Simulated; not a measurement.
# What hybrid functionals make of Ta₂Si

```
CELL_PARAMETERS angstrom
-3.07980 3.07980 2.53671
3.07980 -3.07980 2.53671
3.07980 3.07980 -2.53671
ATOMIC_POSITIONS crystal
Si 0.25000 0.25000 0.00000
Si 0.75000 0.75000 0.00000
Ta 0.66321 0.83679 0.50000
Ta 0.83679 0.33679 0.17357
Ta 0.33679 0.16321 0.50000
Ta 0.16321 0.66321 0.82643
```

All runs: unnamed code, plane waves and PAW, scalar-relativistic (no spin–orbit coupling), 6×6×6 k-mesh, Gaussian smearing of 0.05 eV, no spin polarisation. Semilocal reference PBE: gap zero (metallic on this mesh), pressure 2.8 GPa. The hybrids carry no U.

(1) What gap and pressure does revPBE0 give at this geometry?

(2) And the other functionals?

Results:

(1) Gap zero (metallic on this mesh), pressure 0.9 GPa.

(2) 
```csv
functional,gap,pressure (GPa),cutoff (eV),core-seconds
PBE0 + D4,zero (metallic on this mesh),-4.4,420,390
r2SCAN50,zero (metallic on this mesh),-5.1,500,580
wPBEh,zero (metallic on this mesh),0.1,420,230
revPBE0,zero (metallic on this mesh),0.9,420,360
```

On shared hosts the hybrid runs at the reference's cutoff took roughly 25 to 43 times the core time of the semilocal one on the same mesh, with some more bands.

Caveats: core times come from shared hosts and scatter; exact exchange suits metals badly: it thins the states at the Fermi level; filled bands differ between k-points; gaps are read on a coarse mesh; stress loosely converged; the mesh of this hybrid run is coarse for a metal; the structure was taken from the Materials Project database, whose cells are computed, and wasn't matched to a measured crystal.

Ta₂Si remains metallic with every functional tested, as expected for a metal-rich silicide. Broad, partly filled Ta 5d bands, mixed with Si 3p states and strengthened by direct Ta–Ta bonding, carry the conduction. The primitive cell holds an even number of valence electrons, so a gap isn't ruled out by electron count; it is band overlap that keeps the compound metallic, and exact exchange doesn't remove that overlap here.

The pressures differ more. At this fixed cell PBE favours expansion at 2.8 GPa, and all four hybrids give lower values. wPBEh and revPBE0 lie close to balance, while PBE0 + D4 and r2SCAN50 favour contraction, at -4.4 and -5.1 GPa; the dispersion term in the former and the different semilocal part and larger exchange share in the latter may contribute. The near-zero wPBEh pressure shows only that the cell lies near that functional's own equilibrium volume, not that its description of the bonding is more accurate.

Hardware for the timed runs behind this: 4 threads of Arm Neoverse V1. The machines were shared with other jobs. The program was a development build.
